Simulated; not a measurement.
# LaOF (R-3m): a single-point run

The task is a single-point run on LaOF (R-3m). The structure is shown as the input types it.

Program: an electronic-structure code. Level of theory: DFT PBE, scalar-relativistic, plane waves, PAW. These are calculated values, not measurements.

2 further runs of the same task are left out: 2 set aside as unsound or not needed.

## (1) The structure to begin with

The structure is trigonal, space group R-3m (No. 166). Conventional cell: a = 4.048 Å, b = 4.048 Å, c = 20.273 Å, α = 90.00°, β = 90.00°, γ = 120.00°. La (site symmetry 3m) is surrounded by 4 O at 2.40 to 2.42 Å and 4 F at 2.58 to 2.62 Å. O (site symmetry 3m) is surrounded by 4 La at 2.40 to 2.42 Å. F (site symmetry 3m) is surrounded by 4 La at 2.58 to 2.62 Å.

As a file:

```
La O F
1.0
     2.02387    1.16848    6.75750
    -2.02387    1.16848    6.75750
     0.00000   -2.33697    6.75750
La O F
2 2 2
Direct
  0.24152 0.24152 0.24152
  0.75848 0.75848 0.75848
  0.12311 0.12311 0.12311
  0.87689 0.87689 0.87689
  0.37098 0.37098 0.37098
  0.62902 0.62902 0.62902
```

## (2) Input and run

Contents of input.yaml:

```yaml
crystal:
  lattice:
    - [2.023872880585, 1.168483552428, 6.757504453387]
    - [-2.023872880585, 1.168483552428, 6.757504453387]
    - [9.702579634706e-34, -2.336967104805, 6.757504453395]
  atoms:
    - { symbol: La, position: [0.2415203402663, 0.2415203402663, 0.2415203402663] }
    - { symbol: La, position: [0.7584796597337, 0.7584796597337, 0.7584796597337] }
    - { symbol: O, position: [0.1231081845957, 0.1231081845957, 0.1231081845957] }
    - { symbol: O, position: [0.8768918154043, 0.8768918154043, 0.8768918154043] }
    - { symbol: F, position: [0.3709821433507, 0.3709821433507, 0.3709821433507] }
    - { symbol: F, position: [0.6290178566493, 0.6290178566493, 0.6290178566493] }
basis:
  ecutwfc: 420
  ecutrho_ratio: 4
kpoints:
  mp_grid: { grid: [8, 8, 8] }
hamiltonian:
  xc: pbe
scf:
  occupations: { method: gaussian, width: 0.05 }
  max_iter: 75
output:
  forces: true
  stress: true
ENCUT: 400
```

On the command line:

```bash
$ dft run input.yaml --threads 8 --pin off --max-ram 12288MiB --backend cpu --events-out ev --progress --plain --runs-dir out
```

What it wrote:

```text
Error: YAML parse error: error: line 26 column 1: unknown field `ENCUT`, expected one of crystal, accuracy, basis, kpoints, hamiltonian, magnetization, projection, total_charge, correlation, batch, efield, external_charges, scf, relax, neb, saddle, md, ramp, phonons, dielectric, real_time, elastic, magnetic_configurations, gw, evaluate, workflow, output, checkpoint, execution
  --> <input>:26:1
   |
24 |   forces: true
25 |   stress: true
26 | ENCUT: 400
   | ^ unknown field `ENCUT`, expected one of crystal, accuracy, basis, kpoints, hamiltonian, magnetization, projection, total_charge, correlation, batch, efield, external_charges, scf, relax, neb, saddle, md, ramp, phonons, dielectric, real_time, elastic, magnetic_configurations, gw, evaluate, workflow, output, checkpoint, execution
```

Run time: 0.02 s. Hardware: 8 threads of Arm Neoverse V1, shared host; peak memory 0.022 GiB.

## (3) What went wrong

The program refused the input before any cycle. The line that matters: «line 26 column 1: unknown field `ENCUT`, expected one of crystal, accuracy, basis, kpoints, hamiltonian, magnetization, ...»

The input holds a keyword that this program doesn't have at that place; such names come from other codes or other sections.

Fix: remove the key, or give the setting under this program's own name.

## (4) What came out

| quantity | value |
| --- | --- |
| ending | refused |
| cause | a key that the program doesn't have there |

What this shows: No usable result came of this input.
